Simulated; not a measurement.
## Rb₂S: short molecular dynamics at 1800 K

All numbers below come from DFT PBE, scalar-relativistic, plane waves, PAW. The runs took a 420 eV cutoff, a shifted (0.5, 0.5, 0.0 steps) 2×2×1 mesh and Fermi–Dirac smearing (0.16 eV). The mesh is coarse. No spin polarisation.

18 atoms, starting at 1.06 times the perfect crystal's volume (space group Fm-3m, the cell as given, not relaxed at this level); Langevin thermostat at 1800 K (friction 0.02 fs⁻¹), fixed cell; 36 steps of 6 fs. The run is short and not equilibrated. The time step is on the long side.

First frame:

```yaml
crystal:
  lattice:
    - [-7.80004, -3.90002, -3.90002]
    - [-3.90002, -7.80004, 3.90002]
    - [-7.80004, 3.90002, 3.90002]
  atoms:
    - { symbol: Rb, position: [0.29167, 0.66667, 0.12500] }
    - { symbol: Rb, position: [0.95833, 0.33333, 0.12500] }
    - { symbol: Rb, position: [0.62500, 0.00000, 0.12500] }
    - { symbol: Rb, position: [0.45833, 0.33333, 0.62500] }
    - { symbol: Rb, position: [0.12500, 0.00000, 0.62500] }
    - { symbol: Rb, position: [0.79167, 0.66667, 0.62500] }
    - { symbol: Rb, position: [0.54167, 0.66667, 0.37500] }
    - { symbol: Rb, position: [0.20833, 0.33333, 0.37500] }
    - { symbol: Rb, position: [0.87500, 0.00000, 0.37500] }
    - { symbol: Rb, position: [0.70833, 0.33333, 0.87500] }
    - { symbol: Rb, position: [0.37500, 0.00000, 0.87500] }
    - { symbol: Rb, position: [0.04167, 0.66667, 0.87500] }
    - { symbol: S, position: [0.66667, 0.66667, 0.00000] }
    - { symbol: S, position: [0.33333, 0.33333, 0.00000] }
    - { symbol: S, position: [0.00000, 0.00000, 0.00000] }
    - { symbol: S, position: [0.83333, 0.33333, 0.50000] }
    - { symbol: S, position: [0.50000, 0.00000, 0.50000] }
    - { symbol: S, position: [0.16667, 0.66667, 0.50000] }
```

```
Mean temperature over the second half                                                                                                                                                                                                                    : 1805 K
Mean pressure over the second half (kinetic part included)                                                                                                                                                                                               : 2.2 GPa
Mean potential energy above the perfect crystal (as given, at volume ratio 1; besides heat the difference comes from the volume, 6 % larger, and the crystal's own pressure of 1.3 GPa; its own run had another smearing, without effect beside its gap) : 129 meV/atom
Mean-square drift of Rb from first to last step (mean shift of all atoms removed)                                                                                                                                                                        : 0.24 Å²
Mean-square drift of S from first to last step (mean shift of all atoms removed)                                                                                                                                                                         : 0.10 Å²
```

Pair distribution functions g(r), second half of the run, up to half the cell's height:

| r (Å) | Rb-Rb | Rb-S |
| --- | --- | --- |
| 2.65 | 0.0 | 0.0 |
| 2.75 | 0.0 | 0.4 |
| 2.85 | 0.0 | 1.5 |
| 2.95 | 0.0 | 2.7 |
| 3.05 | 0.0 | 2.8 |
| 3.15 | 0.1 | 3.5 |
| 3.25 | 0.5 | 4.0 |
| 3.35 | 0.7 | 4.1 |
| 3.45 | 0.7 | 3.3 |
| 3.55 | 1.6 | 4.5 |
| 3.65 | 1.3 | 2.8 |
| 3.75 | 2.4 | 1.4 |
| 3.85 | 3.0 | 0.6 |

Along the run (potential energy from its first value; pressure with the kinetic part):

```csv
t (fs),T (K),ΔE_pot (meV/atom),P (GPa)
0.0,1700,0.0,0.8
6.0,1558,3.3,0.8
12.0,1345,11.8,0.8
18.0,1599,24.1,1.0
24.0,1205,38.9,1.0
30.0,1157,55.3,1.2
36.0,1151,73.7,1.3
42.0,1393,90.7,1.6
48.0,1236,105.1,1.6
54.0,1314,115.6,1.8
60.0,1573,120.0,1.9
66.0,1375,120.7,1.9
72.0,1267,118.9,1.8
78.0,1754,118.0,1.9
84.0,1574,120.2,1.9
90.0,1666,122.1,1.9
96.0,1535,125.1,1.9
102.0,1204,127.9,1.8
108.0,1388,127.8,1.9
114.0,1523,127.6,1.9
120.0,1342,127.1,1.9
126.0,1672,126.5,1.9
132.0,2286,130.5,2.2
138.0,2425,135.2,2.2
144.0,2082,134.7,2.1
150.0,1883,129.9,2.0
156.0,1672,125.4,1.9
162.0,1526,122.1,1.9
168.0,1961,121.5,2.1
174.0,1753,126.8,2.1
180.0,1938,135.8,2.3
186.0,2053,147.6,2.5
192.0,1942,159.9,2.6
198.0,1474,168.5,2.5
204.0,1526,169.9,2.5
210.0,1679,165.9,2.5
216.0,2167,162.2,2.6
```

Cost: 1 run of about 17 core-minutes (earlier runs that led there not counted), on Arm Neoverse N1 (shared hosts).